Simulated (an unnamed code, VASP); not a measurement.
**BaO in VASP and in the unnamed code**

INCAR

```
  PREC = Accurate
  ENCUT = 520
  EDIFF = 1E-7
  ISMEAR = -1
  SIGMA = 0.05
  LREAL = F
  LASPH = T
  NELM = 60
  ALGO = Normal
  ISIF = 2
  LWAVE = F
  LCHARG = F
  GGA = PE
  NBANDS = 24
```

The input KPOINTS:

```
Automatic mesh
0
Gamma
  8 8 4
```

The input POSCAR:

```
BaO
1.0
    3.7406802931      0.0000000000      0.0000000000
   -1.8703401465      3.2395241612      0.0000000000
    0.0000000000      0.0000000000      6.5183610912
Ba O
2 2
Direct
    0.6666666667      0.3333333333      0.7500000000
    0.3333333333      0.6666666667      0.2500000000
    0.0000000000      0.0000000000      0.0000000000
    0.0000000000      0.0000000000      0.5000000000
```

The input input.yaml:

```yaml
crystal:
  lattice:
    - [3.7406802931, 0.0, 0.0]
    - [-1.8703401465, 3.2395241612, 0.0]
    - [0.0, 0.0, 6.5183610912]
  atoms:
    - { symbol: Ba, position: [0.6666666667, 0.3333333333, 0.75] }
    - { symbol: Ba, position: [0.3333333333, 0.6666666667, 0.25] }
    - { symbol: O, position: [0.0, 0.0, 0.0] }
    - { symbol: O, position: [0.0, 0.0, 0.5] }
hamiltonian:
  xc: pbe
  pseudopotentials: { kind: paw }
kpoints:
  mp_grid: { grid: [8, 8, 4] }
scf:
  occupations: { method: fermi_dirac, width: 0.05 }
output:
  forces: true
  stress: true
  eigenvalues: true
```

Change from the starting cell: volume scaled by 0.94.

Alike in both runs: task single point; functional PBE; k mesh 8 × 8 × 4; occupations fermi-dirac, width 0.05 eV; no spin polarisation.

```csv
,VASP,unnamed code
version,VASP 6.6.1,unnamed code
potentials or method,"VASP PAW PBE potentials, release 64 (Ba_sv, O)",unnamed-code PAW
plane-wave cutoff (eV),520,420
valence electrons in the cell,32,32
```

```tsv
	VASP	unnamed code	unnamed code less VASP
gap on the k mesh at the Fermi level (eV)	2.39	2.54	+0.148
least direct gap on the mesh (eV)	2.42	2.54	+0.120
pressure (GPa)	6.5	4.4	-2.15
largest component of the traceless stress (GPa)	0.24	0.30	+0.063
```

Caveats: spin-orbit coupling is left out, which moves the levels of the heavy elements. A k mesh can miss the band edges.

Run times:

- unnamed code: 2.4 s of wall time on 2 threads of an Intel Xeon at 2.7 GHz, started by `dft run input.yaml --threads 2 --pin off --max-ram 5120MiB --backend cpu --events-out ev --progress --plain --runs-dir out`.

Each time is that of a single run on a shared host, so it is rough. A time includes anything else that the run computed. The unnamed code was a development build.
